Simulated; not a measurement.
The system is IrPt.

```
Pt Ir
1.0
     1.39242    0.80392    4.49970
    -1.39242    0.80392    4.49970
     0.00000   -1.60783    4.49970
Pt Ir
1 1
Direct
  0.50000 0.50000 0.50000
  0.00000 0.00000 0.00000
```

The cell comes from a database or a generator and needn't be the stable form of this composition.

* Program: an electronic-structure code
* Task: single point
* Functional: PBEsol
* Potentials or basis: built-in PAW
* Cutoff: 420 eV (not typed: the program's choice for these potentials)
* k mesh: 11 × 11 × 11
* Occupations: fermi-dirac, width 0.05 eV
* Spin: no spin polarisation

On this cell: pressure -11.7 GPa; largest force under 0.003 eV/Å; band gap on the k mesh none (metal or under the smearing width).

The same run follows on a disturbed copy (atoms moved at random, drawn with an rms of 0.05 Å):

```
CELL_PARAMETERS angstrom
1.39242 0.80392 4.49970
-1.39242 0.80392 4.49970
0.00000 -1.60783 4.49970
ATOMIC_POSITIONS crystal
Pt 0.49247 0.50926 0.50290
Ir 0.01490 0.99931 0.99567
```

**Question.** What changes?

**Answer.** The energy (extrapolated to zero smearing) moves by +4.0 meV/atom; pressure -11.6 GPa; largest force 0.340 eV/Å; band gap on the k mesh none (metal or under the smearing width).

Forces in eV/Å, atoms in the order of the input:
```
Pt   0.168  0.080  0.284
Ir  -0.168 -0.080 -0.284
```

Stress tensor (GPa, compression positive):
```
-12.12  -0.07   0.08
 -0.07 -12.07   0.01
  0.08   0.01 -10.49
```

Caveats: the PAW data sets come from PBE, with cores solved anew for the run's functional, which leaves a small shift of forces and pressure.

Timing: of two timed runs behind this (PBEsol single point; inputs of 2 atoms), the shorter needed 3.1 s of wall time and the longer 17 s, on one thread of Intel Xeon at 2.3 GHz. Launch command: `dft run input.yaml --threads 1 --pin off --max-ram 3584MiB --backend cpu --events-out ev --progress --plain --runs-dir out`. The hosts were shared, and the program was a development build.
